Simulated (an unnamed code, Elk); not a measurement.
# Core levels of DySb

```
CELL_PARAMETERS angstrom
0.00000 3.07650 3.07650
3.07650 0.00000 3.07650
3.07650 3.07650 0.00000
ATOMIC_POSITIONS crystal
Dy 0.00000 0.00000 0.00000
Sb 0.50000 0.50000 0.50000
```

Atom numbers follow the list: Dy1, Sb2.

The cell is COD entry 9008625, as deposited and not checked against the literature; nothing was relaxed.

Where the f shell is localised, expect the real compound to differ from this run without U.

Runs of this kind can end on a higher state of the open shell or of the magnetic order, so this needn't be the ground state of the method.

Computed with DFT, PBE, all-electron APW+lo, Dirac cores, scalar-relativistic bands in Elk 11.2.3 with local patches.

Numerical set-up: a Γ-centred 9×9×9 k mesh, Fermi–Dirac smearing of 0.0544 eV, R·Kmax = 8 on the mean sphere radius, lmax = 10, spin-polarised from start moments Dy1 up, ending with a cell moment of 4.80 μB; the unnamed code's LAPW agrees with Elk's plain run of this crystal in finding no gap and within 0.2 μB a magnetic atom in the moment (where the two part, Elk's levels and gaps are left out).

Levels are Kohn–Sham eigenvalues in eV below the Fermi level. Cores are solved by the Dirac equation on point nuclei, without Breit or QED terms; the bands are scalar-relativistic. These are initial-state values: measured binding energies are usually larger (except deep s levels of the heaviest atoms), while splittings and shifts carry over better.

Dy1 (sphere radius 2.78 bohr, 64.10 e inside): 1s 53602.0, 2s 8920.5, 2p1/2 8483.0, 2p3/2 7682.7, 3s 1985.41, 3p1/2 1794.76, 3p3/2 1628.57, 3d3/2 1301.25, 3d5/2 1264.97, 4s 392.08, 4p1/2 316.86, 4p3/2 279.63, 4d3/2 155.83, 4d5/2 149.07
Sb2 (sphere radius 2.58 bohr, 49.16 e inside): 1s 30279.3, 2s 4601.2, 2p1/2 4304.1, 2p3/2 4052.3, 3s 897.37, 3p1/2 775.96, 3p3/2 729.49, 3d3/2 515.19, 3d5/2 505.53, 4s 142.81, 4p1/2 101.77, 4p3/2 93.18

Question: What are the spin–orbit splittings of the core shells of Dy1?

Answer: 2p 800.3 eV, 3p 166.2 eV, 3d 36.3 eV, 4p 37.2 eV, 4d 6.8 eV.

Wall times with 2 atoms in the input: unnamed code, 6.4 min on one thread of Arm Neoverse V2. Some hosts were shared, so the times are rough. The unnamed code was a development build.
